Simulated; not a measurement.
**Energy landscape near a MgZnO$_{2}$ structure**

Method: DFT PBEsol, scalar-relativistic, plane waves, PAW.

Settings: cutoff 420 eV, Γ-centred mesh 9×9×6 on the computed 4-atom cell, Gaussian smearing of 0.02 eV; no spin polarisation.

Reference cell:

```xyz
4
Lattice="3.3057 0.0000 0.0000 -1.6529 2.8628 0.0000 0.0000 0.0000 5.2091" Properties=species:S:1:pos:R:3 pbc="T T T"
Mg    0.0000    1.9085    2.5876
Zn    1.6529    0.9543    0.0166
O     0.0000    1.9085    4.5982
O     1.6529    0.9543    2.0281
```

Each variant moves atoms of this cell by the vectors given, if any (Å), and then applies a symmetric strain (tensor components, Cartesian axes). The reference cell isn't relaxed at this level. Energies are per atom at zero smearing, counted from the lowest variant. Pressure is positive in compression.

1. no strain; moves: Zn2 (0.000, 0.150, 0.000)
2. no strain; moves: Mg1 (0.032, 0.072, -0.043)
3. strain (xx yy zz yz xz xy, %) -3.67 -3.02 -1.53 0.82 -2.00 1.42; moves: Mg1 (-0.076, -0.034, 0.078); Zn2 (0.015, 0.005, -0.072); O3 (0.016, 0.079, -0.076); O4 (0.044, -0.050, 0.070)
4. strain (xx yy zz yz xz xy, %) -6.37 -6.37 2.63 0.00 0.00 0.00; moves: Mg1 (0.000, 0.000, -0.027); Zn2 (0.000, 0.000, -0.080); O3 (0.000, 0.000, 0.081); O4 (0.000, 0.000, 0.026)
5. strain (xx yy zz yz xz xy, %) 1.13 1.13 10.13 0.00 0.00 0.00; moves: Mg1 (0.000, 0.000, 0.011); Zn2 (0.000, 0.000, -0.030); O3 (0.000, 0.000, -0.072); O4 (0.000, 0.000, 0.091)
6. strain (xx yy zz yz xz xy, %) 4.16 4.77 5.22 0.51 -2.00 -0.46; moves: Mg1 (0.062, -0.062, -0.061); Zn2 (0.046, 0.076, -0.068); O3 (-0.033, 0.006, 0.080); O4 (-0.076, -0.020, 0.049)
7. strain (xx yy zz yz xz xy, %) 0.51 0.51 2.00 0.00 0.00 0.00; moves: Mg1 (0.000, 0.000, -0.155); Zn2 (0.000, 0.000, 0.186); O3 (0.000, 0.000, -0.140); O4 (0.000, 0.000, 0.109)

| result | ΔE (meV/atom) | P (GPa) | largest force (eV/Å) | gap on mesh (eV) |
| --- | --- | --- | --- | --- |
| A | 165.5 | -7.63 | 2.43 | 1.05 |
| B | 75.9 | 8.48 | 2.12 | 1.91 |
| C | 121.2 | 16.10 | 1.56 | 1.56 |
| D | 162.7 | -14.80 | 1.20 | 1.19 |
| E | 0.0 | -4.67 | 0.95 | 1.57 |
| F | 137.2 | -13.40 | 0.93 | 1.30 |
| G | 3.2 | -4.35 | 0.68 | 1.62 |

Q: Which variant gave which result?

A: A is 7, B is 3, C is 4, D is 6, E is 2, F is 5, G is 1.

An odd mesh misses points on the zone edge, so a gap read on it can be too wide.

Timing: 7 timed runs behind this (PBEsol single point; inputs of 4 atoms) took 12 to 57 s of wall time each (median 26 s), on one thread (processor not recorded). Launch command: `dft run input.yaml --threads 1 --pin off --max-ram 1331MiB --backend cpu --events-out ev --progress --plain --runs-dir out`. The program was a development build.
